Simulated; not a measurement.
A first try at a point defect in a supercell of GaAs, space group Pmm2, using the DFT code, driven from Python.

The script, `defect_gaas.py`:
```python
import logging
import sys

import dft as az
import numpy as np
from pymatgen.core import Lattice, Structure
from pymatgen.io.ase import AseAtomsAdaptor

logging.basicConfig(stream=sys.stdout, format='%(levelname)s %(message)s')
logger = logging.getLogger('run')
logger.setLevel(logging.INFO)

pmg_structure = Structure(
    Lattice([(2.67506, 0.0, 0.0), (0.0, 5.26948, 0.0), (0.0, 0.0, 2.8221)]),
    ['Ga', 'As'],
    [
        (0.0, 0.63474, 0.83264),
        (0.0, 0.0, 0.00173),
    ],
)
system = az.Crystal.from_ase(AseAtomsAdaptor.get_atoms(pmg_structure))
host = system.supercell(2)
defective = host.interstitial('Ga', at=(0.5, 0.25, 0.5))

def with_settings(structure):
    return (
        structure.calculation()
        .functional(az.Functional.PBE)
        .kpoints(2, 1, 2)
        .basis(35 * az.Ry)
        .scf(max_iterations=95)
        .occupations('fermi_dirac', width=0.05)
        .band_table()
    )


perfect = with_settings(host).run(threads=1, pin='off').report
calc = with_settings(defective).forces()
out = calc.run(threads=1, pin='off')
report = out.report

n_host, n_defect = len(perfect['lattice']['sites']), len(report['lattice']['sites'])
logger.info(f'perfect cell: {n_host} atoms, F = {perfect["free_energy_ev"]:.4f} eV')
logger.info(f'defect cell:  {n_defect} atoms, F = {report["free_energy_ev"]:.4f} eV')
logger.info(f'difference {report["free_energy_ev"] - perfect["free_energy_ev"]:.4f} eV (no chemical potentials)')


for site in out.lattice.sites:
    print(f'{site.symbol:2s}', ' '.join(f'{v:8.4f}' for v in site.position_ang))
```

`python defect_gaas.py` gives:
```text
INFO perfect cell: 16 atoms, F = -69094.4198 eV
INFO defect cell:  17 atoms, F = -72876.7292 eV
INFO difference -3782.3094 eV (no chemical potentials)
Ga   0.0000   3.3447   2.3498
As   0.0000   0.0000   0.0049
Ga   0.0000   3.3447   5.1719
As   0.0000   0.0000   2.8270
Ga   0.0000   8.6142   2.3498
As   0.0000   5.2695   0.0049
Ga   0.0000   8.6142   5.1719
As   0.0000   5.2695   2.8270
Ga   2.6751   3.3447   2.3498
As   2.6751   0.0000   0.0049
Ga   2.6751   3.3447   5.1719
As   2.6751   0.0000   2.8270
Ga   2.6751   8.6142   2.3498
As   2.6751   5.2695   0.0049
Ga   2.6751   8.6142   5.1719
As   2.6751   5.2695   2.8270
Ga   1.3375   1.3174   1.4110
```

No error stopped it. What is wrong with the input all the same?

The fault: Cartesian positions are read as fractions. The change:

```diff
--- before
+++ after
@@ -16,4 +16,4 @@
     [
-        (0.0, 0.63474, 0.83264),
-        (0.0, 0.0, 0.00173),
+        (0.0, 0.5, 0.64939),
+        (0.0, 0.0, 0.00061),
     ],
@@ -22,3 +22,3 @@
 host = system.supercell(2)
-defective = host.interstitial('Ga', at=(0.5, 0.25, 0.5))
+defective = host.interstitial('Ga', at=(0.5, 0.125, 0.5))
```

The mended script runs so:

```console
$ python defect_gaas.py
INFO perfect cell: 16 atoms, F = -69109.7443 eV
INFO defect cell:  17 atoms, F = -72886.3135 eV
INFO difference -3776.5692 eV (no chemical potentials)
Ga   0.0000   2.6347   1.8326
As   0.0000   0.0000   0.0017
Ga   0.0000   2.6347   4.6547
As   0.0000   0.0000   2.8238
Ga   0.0000   7.9042   1.8326
As   0.0000   5.2695   0.0017
Ga   0.0000   7.9042   4.6547
As   0.0000   5.2695   2.8238
Ga   2.6751   2.6347   1.8326
As   2.6751   0.0000   0.0017
Ga   2.6751   2.6347   4.6547
As   2.6751   0.0000   2.8238
Ga   2.6751   7.9042   1.8326
As   2.6751   5.2695   0.0017
Ga   2.6751   7.9042   4.6547
As   2.6751   5.2695   2.8238
Ga   1.3375   0.6587   1.4110
```

Notes:
- Total energies depend on the potentials; only differences at equal settings carry meaning. A total without «per atom» is that of the cell as typed.
- Extra carriers fill band states at a few k-points, so forces and energy hang on the mesh.
- For a metal this mesh is far too coarse, so the numbers only illustrate the procedure.
- The atoms stand at ideal sites; relaxing them can change energy and levels by an eV or more.
- The difference holds no chemical potentials.
- Errors of mesh and smearing per atom add up over the supercell, so the energy can be off by tenths of an eV.
- This cell is a computed structure, which may not be the phase found in nature.
- The supercell is small, so the defect meets its images and the energies aren't those of an isolated defect; a partly filled defect level may also lower its energy by spin or distortion. For a charged cell the difference holds no correction, alignment or term for the electrons' reservoir.
- Wall time of the script: 30 s on 1 thread of Arm Neoverse V1, with other jobs on the host, peak memory 0.86 GiB.
